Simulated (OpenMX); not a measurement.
## TaP under changes of volume

One of the cells (15.756 Å³/atom); the others are scaled copies at fixed shape and fractional positions:

```
Ta P
1.0
    -1.66250    1.66250    5.70070
     1.66250   -1.66250    5.70070
     1.66250    1.66250   -5.70070
Ta P
2 2
Direct
  0.74958 0.74958 0.00000
  0.49958 0.99958 0.50000
  0.16642 0.16642 0.00000
  0.91642 0.41642 0.50000
```

The cell is a database's computed one.

- Program: OpenMX 3.8.5
- Functional: PBE
- Potentials or basis: OpenMX 2013 PBE set, Ta7.0-s3p2d2, P7.0-s2p2d1, fixed grid of 40 × 40 × 28 points
- k mesh: 11 × 11 × 11
- Occupations: fermi-dirac, width 0.05 eV
- Spin: no spin polarisation

```tsv
volume (Å³/atom)	energy over the lowest point (meV/atom)	largest force (eV/Å)
14.811	?	?
15.126	54.48	0.121
15.441	27.28	0.113
15.756	9.72	0.106
16.071	0.92	0.100
16.386	0.00	0.095
16.702	6.15	0.089
```

Question: What does the run at 14.811 Å³/atom give?

Answer: Energy over the lowest point 92.41 meV/atom; largest force 0.129 eV/Å.

Worked out: A Birch-Murnaghan fit of order 3 (a polynomial in V^(-2/3)) to the other rows has its minimum at 16.27 Å³/atom with B0 = V·E''(V) = 193 GPa and B' = 4.4 at fixed shape and positions, which overstates the stiffness. It gives 92.48 meV/atom at 14.811 Å³/atom, against the run's 92.41.

Energies are extrapolated to zero smearing.

Caveats: the basis of atomic orbitals isn't converged, which shifts pressures, moduli and gaps.

Timing: 7 timed runs behind this (PBE single point; inputs of 4 atoms) took 3.1 to 3.7 min of wall time each (median 3.5 min), on one thread of Arm Neoverse V1. Launch command: `openmx TaP.dat -nt 1 > TaP.std`. The hosts were shared with other jobs.
